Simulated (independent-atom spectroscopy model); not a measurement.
## Sc₃RuC₄: calculated X-ray and electron spectroscopy data

Density 5.123 g/cm³ (from a cell in the Crystallography Open Database); formula mass 284 g/mol; mass fractions Sc 47.5 %, Ru 35.6 %, C 16.9 %.

**X-ray fluorescence.** Simulated primary fluorescence of a thick homogeneous sample (Sherman equation, xraylib cascade cross sections); no secondary enhancement or detector response. Only a fixed set of main lines is modelled (Kα, Kβ; from Sc Lℓ, Lη, Lα, Lβ1-4,6,15, Lγ1-3; from Gd Mα and Mβ, which are rough), and Siegbahn partners within 80 eV are merged at their weighted mean. Lines under 1 keV or 0.3 % are left out.

Conditions: 30 keV photons, incidence 90°, take-off 30° from the surface.

```
energy (keV)  assignment  relative intensity  depth (μm)
       2.558    Ru Lα1,2                0.31         2.1
       4.089    Sc Kα1,2                0.34         2.2
      19.150      Ru Kα2                52.0          48
      19.279      Ru Kα1               100.0          49
      21.649    Ru Kβ1,3                32.4          60
      22.074      Ru Kβ2                 5.4          62
```

The depth is the 1/e sampling depth of each line in this geometry.

**Electron mean free paths.** Computed with TPP-2M (inelastic) and free-atom Dirac partial waves (elastic, transport); the effective attenuation length for overlayers is L = λ(1 − 0.738 ω) with albedo ω = λ/(λ + λ_tr). The TPP-2M gap parameter is set to 0, which shortens the paths if the solid is an insulator. Both formulas are extrapolated above 2 keV.

TPP-2M valence count per formula unit: 33; free-electron plasmon energy 22.2 eV.

```
energy (eV)  inelastic λ (nm)  elastic (nm)  transport (nm)  albedo  attenuation length (nm)
        100             0.501         0.212           0.539   0.482                    0.323
        117             0.525         0.232           0.625   0.457                    0.348
        200             0.665         0.313            1.02   0.394                    0.471
        300             0.840         0.398            1.55   0.351                    0.622
       1000              1.95         0.831            6.81   0.223                     1.63
       1200              2.24         0.937            8.78   0.203                     1.91
       1380              2.50          1.03            10.7   0.190                     2.15
      10000              12.7          4.32             220   0.055                     12.2
```

**X-ray optical constants.** With n = 1 − δ + iβ, δ and β are computed by summing Henke factors over the formula unit; they are rough near edges. The attenuation length counts photoabsorption alone, and no critical angle is given where β exceeds 0.3 δ.

| hν (eV) | δ | β | attenuation length (μm) | critical angle (°) |
| --- | --- | --- | --- | --- |
| 676.8 | 1.807e-03 | 9.225e-04 | 0.158 | – |
| 929.7 | 1.058e-03 | 3.344e-04 | 0.317 | – |
| 1270 | 5.831e-04 | 1.156e-04 | 0.672 | 1.96 |
| 2310 | 1.712e-04 | 1.381e-05 | 3.09 | 1.06 |
| 4220 | 5.124e-05 | 4.804e-06 | 4.87 | 0.580 |
| 6930.3 | 2.056e-05 | 1.637e-06 | 8.70 | 0.367 |
| 8047.8 | 1.529e-05 | 9.388e-07 | 13.1 | 0.317 |

The total electron density is 1.42 per Å³.

**Photoelectron survey.** Simulated without chemical shifts from Dirac-Slater cross sections, dipole angular factors and TPP-2M paths; analyser transmission is flat. The TPP-2M gap parameter is set to 0, which shortens the paths if the solid is an insulator. Listed are full shells bound by more than 14 eV, with kinetic energy above 150 eV and area above 1 % of the strongest (a doublet is listed only if both partners pass the cuts on binding and kinetic energy, and then whole if its stronger partner passes 1 %); Auger lines and the 2s levels of N, O and F are left out, and shallow levels are bands in real solids.

Conditions: photon energy 1486.7 eV, 54.7° between source and analyser.

| binding energy (eV) | assignment | relative intensity |
| --- | --- | --- |
| 18.0 | C 2s | 1.9 |
| 28.3 | Sc 3p | 19.6 |
| 43.2 | Ru 4p3/2 | 10.6 |
| 46.3 | Ru 4p1/2 | 5.5 |
| 51.1 | Sc 3s | 12.3 |
| 75.0 | Ru 4s | 5.1 |
| 280.0 | Ru 3d5/2 | 63.4 |
| 284.2 | Ru 3d3/2 | 43.6 |
| 284.2 | C 1s | 34.6 |
| 398.7 | Sc 2p3/2 | 100.0 |
| 403.6 | Sc 2p1/2 | 51.3 |
| 461.5 | Ru 3p3/2 | 52.8 |
| 483.3 | Ru 3p1/2 | 26.3 |
| 498.0 | Sc 2s | 66.4 |
| 586.1 | Ru 3s | 18.5 |
